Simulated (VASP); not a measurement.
## Bi2O3: single point with PBEsol

Crystal: Bi2O3.

```
Bi O
1.0
     3.85352    0.00000    0.00000
    -1.92676    3.33725    0.00000
     0.00000    0.00000    5.92726
Bi O
2 3
Direct
  0.33333 0.66667 0.24352
  0.66667 0.33333 0.75648
  0.00000 0.00000 0.00000
  0.33333 0.66667 0.63152
  0.66667 0.33333 0.36848
```

Measurements of this composition are mostly on another form, of space group No. 14.

```yaml
Program: VASP 6.6.1
Task: single point
Functional: PBEsol
Potentials_or_basis: VASP PAW PBE potentials, release 64 (Bi_d, O)
Cutoff: 520 eV
k_mesh: 8 × 8 × 5
Occupations: gaussian, width 0.1 eV
Spin: no spin polarisation
Further_INCAR_settings: ALGO = Normal; EDIFF = 1.00e-06
```

```yaml
Pressure: -0.5 GPa
Largest_force: 0.111 eV/Å
Band_gap_on_the_k_mesh: 1.24 eV, indirect (least direct gap 1.69 eV)
```

Forces on the atoms (eV/Å):
```
Bi   0.000  0.000 -0.111
Bi   0.000  0.000  0.111
O    0.000  0.000  0.000
O    0.000  0.000  0.015
O    0.000  0.000 -0.015
```

Stress tensor (GPa, compression positive):
```
-0.55  0.00  0.00
 0.00 -0.55  0.00
 0.00  0.00 -0.31
```

Levels at points of the mesh, in eV from the valence-band top:
```
           k point  band 21  band 22  band 23  band 24  band 25  band 26  band 27  band 28
(0.00, 0.00, 0.00)    -2.18    -2.18    -2.06    -0.40     2.21     4.17     4.17     4.55
(0.50, 0.00, 0.00)    -2.65    -2.04    -1.69     0.00     2.81     4.17     5.25     5.44
```

Run time: 77 s on 1 thread of Intel(R) Xeon(R) Platinum 8488C (Sapphire Rapids) (shared host), peak memory 0.23 GiB.

Caveat: the PAW data sets were made with another functional, which shifts forces and pressure a little; spin-orbit coupling is left out, which as a rule narrows the gap of such compounds by several tenths of an eV; an odd mesh through Γ misses points on the zone boundary, where band edges often lie.
